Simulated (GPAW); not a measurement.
InAs: equation of state with PBE

Crystal: InAs.

```xyz
2
Lattice="4.2681 0.0000 0.0000 2.1340 3.6963 0.0000 2.1340 1.2321 3.4849" Properties=species:S:1:pos:R:3 pbc="T T T"
In    0.0000    0.0000    0.0000
As    6.4021    3.6963    2.6137
```

```
Program             : GPAW 26.7.0
Task                : equation of state
Functional          : PBE
Potentials or basis : JTH PAW 2.0, PBE
Cutoff              : 600 eV
Basis               : pw
k mesh              : 6 × 6 × 6
Occupations         : fermi-dirac, width 0.05 eV
Spin                : no spin polarisation
Maxiter             : 150
Eos scales          : [0.94, 0.96, 0.98, 1.0, 1.02, 1.04, 1.06]
Data set            : As jth, In jth
```

```
Equilibrium volume : 30.03 Å³/atom (rough: see the caveat)
Bulk modulus       : 37 GPa (rough)
```

Energy against volume, from the lowest point:
```tsv
volume (Å³/atom)	energy (meV/atom)
25.840	95.78
26.389	67.65
26.939	45.14
27.489	27.99
28.039	14.86
28.588	5.71
29.138	0.00
```

It took 61 s on 1 thread of Intel(R) Xeon(R) Platinum 8488C (Sapphire Rapids), with other jobs on the host, peak memory 0.28 GiB.

Caveat: the minimum lies near or beyond the end of the volumes run; the program truncates these outside data sets.
